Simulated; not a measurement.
Input of a run:

input.yaml

```yaml
crystal:
  lattice:
    - [1.50659145, 0.8698309792, 5.3990454898]
    - [-1.50659145, 0.8698309792, 5.3990454898]
    - [0.0, -1.7396619584, 5.3990454898]
  atoms:
    - { symbol: Ti, position: [0.5, 0.5, 0.5] }
    - { symbol: Na, position: [0.0, 0.0, 0.0] }
    - { symbol: O, position: [0.23619639, 0.23619639, 0.23619639] }
    - { symbol: O, position: [0.76380361, 0.76380361, 0.76380361] }
kpoints:
  mp_grid: { grid: [10, 10, 10] }
scf:
  occupations: { method: fermi_dirac, width: 0.05 }
hamiltonian:
  xc: pbesol
  pseudopotentials: { kind: all_electron, lapw: { basis_error: 0.002 } }
  hubbard:
    sites: [{ species: Ti, l: d, u_eff: 4 }]
    double_counting: fll
    projectors: ortho-atomic
output:
  forces: true
  stress: true
  eigenvalues: true
  dos: { projected: false, de: 0.2, e_range: [-14, 8] }
```

Potentials or basis: all-electron LAPW, scalar-relativistic.

The run is started by

```console
$ dft run input.yaml --threads 2 --pin off --max-ram 8192MiB --backend cpu --events-out ev --progress --plain --runs-dir out
```

(1) Estimate the largest force.

(2) Predict the pressure.

## Answers

(1) 0.057 eV/Å.

(2) -1.1 GPa.

Caveat: an odd number of electrons without spin polarisation forces a metal; a magnetic or distorted state may lie lower; U without spin polarisation on a metal has little footing; the density of states is complete only up to the lowest level of the last band computed.

Run time: the run behind this (4 atoms in its input) took 36 s of wall time on 2 threads of Arm Neoverse V2, with a peak memory of 0.74 GiB. The host was shared, and the program was a development build.
